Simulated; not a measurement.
## InRh: the effect of functional

The system is InRh.

```
In Rh
1.0
     3.23806    0.00000    0.00000
     0.00000    3.23806    0.00000
     0.00000    0.00000    3.23806
In Rh
1 1
Direct
  0.50000 0.50000 0.50000
  0.00000 0.00000 0.00000
```

The cell isn't the ideal one: volume scaled by 1.04.

Alike in all runs:

```yaml
Program: an electronic-structure code
Task: single point
Potentials_or_basis: all-electron LAPW, scalar-relativistic
Cutoff: 255 eV (chosen from the basis error)
Basis_error_allowed: 0.001 eV/atom
k_mesh: 8 × 8 × 8
Occupations: fermi-dirac, width 0.05 eV
Spin: no spin polarisation
```

```csv
functional,pressure (GPa)
LDA,?
PBEsol,-7.1
r2SCAN,-4.9
```

Question: What does the run with functional LDA give?

Answer: Pressure -11.4 GPa.

Runs at the PBE level aren't shown here.

Timing: 3 timed runs behind this (inputs of 2 atoms) needed 14 to 17 s of wall time each, on one thread of Intel Xeon at 2.7 GHz. The hosts were shared, and the program was a development build.
